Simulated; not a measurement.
Crystal: CsI.

```
Cs I
1.0
     0.00000    3.90508    3.90508
     3.90508    0.00000    3.90508
     3.90508    3.90508    0.00000
Cs I
1 1
Cartesian
  0.0000 0.0000 0.0000
  3.9051 3.9051 3.9051
```

The cell comes from a database or a generator and needn't be the stable form of this composition.

Base run:

| Property | Result |
| --- | --- |
| Program | unnamed code |
| Functional | PBEsol |
| Dispersion | D4 |
| Potentials or basis | all-electron PAW datasets made for the crystal |
| Cutoff | 300 eV (chosen from the basis error) |
| k mesh | 6 × 6 × 6 |
| Occupations | fermi-dirac, width 0.1 eV |
| Spin | collinear spin, ferromagnetic start |
| Starting moments | [0.5, 0.0] μB |

Its results: band gap on the k mesh 3.79 eV, direct; pressure -0.8 GPa; net moment 0.00 μB per cell.

Question: The run is repeated on the same cell with these changes: functional from PBEsol to PBE; dispersion from D4 to D3(BJ)+ATM. What comes out?

Answer: Band gap on the k mesh 3.91 eV, direct; pressure -0.3 GPa; net moment 0.00 μB per cell.

Several settings changed at once, so the effect can't be laid on one alone.

Caveats: the program warned that the printed levels may be off, so bands, gaps and densities of states are rough; spin-orbit coupling is left out, which moves the levels of the heavy elements; the starting moments weren't kept.

Time and hardware: of two timed runs behind this (inputs of 2 atoms), the shorter took 23 s of wall time and the longer 64 s, on one thread of Arm Neoverse V1. Launch command: `dft run input.yaml --threads 1 --pin off --max-ram 2560MiB --backend cpu --events-out ev --progress --plain --runs-dir out`. The hosts were shared with other jobs. The program was a development build.
